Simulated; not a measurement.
Fe₂B

The computed numbers are results of r²SCAN, scalar-relativistic (collinear spin) in a plane-wave PAW code at 500 eV, Γ-centred 10×10×10 mesh, 0.05 eV Gaussian smearing. The datasets are the program's generated set soft_2.

```xyz
6
Lattice="-2.5471 2.5471 2.1156 2.5471 -2.5471 2.1156 2.5471 2.5471 -2.1156" Properties=species:S:1:pos:R:3 pbc="T T T"
Fe    0.8554    3.4024    0.0000
Fe    1.6917    0.8554    0.0000
Fe    1.6917   -0.8554    2.1156
Fe    0.8554    1.6917    2.1156
B     0.0000    0.0000    1.0578
B     0.0000    0.0000    3.1734
```

The chain of runs began from a cell as deposited in COD, expanded in volume.

Magnetic state: ferromagnetic, site spin moments Fe 2.45; B -0.18 μB.

The cell has space group I4/mcm (read at 0.01 Å). In it the stress is 0.07, 0.07, 0.05, 0.00, 0.00, 0.00 GPa and the largest force component 0.009 eV/Å. Each change below starts from this cell, without further relaxation. Stress is in GPa, positive in compression, in the order xx, yy, zz, yz, xz, xy; energies are counted from the cell above and are free energies with the smearing's entropy, which match forces and stress in a metal.

Q: One atom was moved along a Cartesian axis, and these forces appeared. Which atom, and about how far?
| atom | Fx (eV/Å) | Fy | Fz |
| --- | --- | --- | --- |
| Fe1 | 0.038 | -0.680 | 0.000 |
| Fe2 | -0.026 | 0.095 | 0.000 |
| Fe3 | 0.165 | 0.168 | 0.000 |
| Fe4 | 0.030 | 0.109 | 0.000 |
| B5 | -0.103 | 0.154 | 0.111 |
| B6 | -0.103 | 0.154 | -0.111 |

A: Atom 1 (Fe) is moved by 0.05 Å along y; the energy changes by 16.8 meV per cell.

Q: What stress follows from an engineering strain of 3 % in yy, atoms carried along?

A: -3.63, -12.07, -5.03, 0.00, 0.00, 0.00 GPa; the energy changes by 64.1 meV per cell. Spin moments: Fe 2.49; B -0.18 μB.
```tsv
atom	Fx (eV/Å)	Fy	Fz
Fe1	-0.057	0.085	0.000
Fe2	0.057	0.085	0.000
Fe3	0.057	-0.085	0.000
Fe4	-0.057	-0.085	0.000
B5	0.000	0.000	0.000
B6	0.000	0.000	0.000
```
The change of the stress over the strain gives a clamped-atom stiffness of about 405 GPa for this component, a secant value that lies under the elastic constant in tension and over it in compression, by several per cent for each per cent of strain.
In a harmonic crystal the energy would rise by V(½Cε² − σ₀ε), with σ₀ the stress of the unstrained cell, = 61.7 meV, close to the run's value; the rest has the sign of the anharmonic part, which a secant stiffness overstates.

The run wasn't fully tested for a lower electronic state. Site moments are of spin, integrated over atomic spheres. The moments were started parallel, and the real magnetic order may be another.

Run times: 3 timed runs behind this (inputs of 6 atoms) took 1.8 to 3.8 min of wall time each, on 4 threads of Arm Neoverse N1. Launch command: `dft run input.yaml --threads 4 --pin off --max-ram 7168MiB --backend cpu --events-out ev --progress --plain --runs-dir out`. The hosts were shared, so the times are rough. The program was a development build.
